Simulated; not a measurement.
## TePtSe: course of a relaxation

Level of theory: DFT PBEsol, scalar-relativistic, plane waves, PAW. Run with 420 eV cutoff, 12×12×8 k-mesh, Gaussian smearing of 0.10 eV, no spin polarisation.

What was changed: equal strain along all axes, cell held, atoms relaxed: +2.0 %.

Spin–orbit coupling is left out, which can shift energies with elements as heavy as these.

Input:

```yaml
crystal:
  lattice:
    - [3.990676605, 0.0, 0.0]
    - [-1.9953383025, 3.4560273182, 0.0]
    - [0.0, 0.0, 5.0461728519]
  atoms:
    - { symbol: Te, position: [0.0, 0.0, 0.2690419902] }
    - { symbol: Pt, position: [0.3333333333, 0.6666666667, 0.9904821795] }
    - { symbol: Se, position: [0.6666666667, 0.3333333333, 0.7404748303] }
basis:
  ecutwfc: 420
kpoints:
  mp_grid: { grid: [12, 12, 8] }
hamiltonian:
  xc: pbesol
scf:
  occupations: { method: gaussian, width: 0.1 }
output:
  forces: true
  stress: true
  eigenvalues: true
relax:
  adjacent_minimum: "off"
  f_tol: 0.008
  max_steps: 40
```

F is the free energy.

At step 2 the energy rises: a step can overshoot before the optimiser corrects it.

Steps:

```tsv
step	F − F(1) (eV)	largest force component (eV/Å)
1	0.0000	0.589
2	0.1358	1.641
3	-0.0292	0.045
4	-0.0293	0.014
5	-0.0293	0.000
```

Relaxed structure:

```yaml
crystal:
  lattice:
    - [3.99068, 0.00000, 0.00000]
    - [-1.99534, 3.45603, 0.00000]
    - [0.00000, 0.00000, 5.04617]
  atoms:
    - { symbol: Te, position: [0.00000, 0.00000, 0.25776] }
    - { symbol: Pt, position: [0.33333, 0.66667, 0.99139] }
    - { symbol: Se, position: [0.66667, 0.33333, 0.75085] }
```

The structure is trigonal, space group P3m1 (No. 156). Conventional cell: a = 3.991 Å, b = 3.991 Å, c = 5.046 Å, α = 90.00°, β = 90.00°, γ = 120.00°. Around Te (site symmetry 3m) lie 3 Pt at 2.67 Å. Around Pt (site symmetry 3m) lie 3 Se at 2.60 Å and 3 Te at 2.67 Å. Se (site symmetry 3m) is surrounded by 3 Pt at 2.60 Å.

The run converged. The run took roughly 110 core-seconds.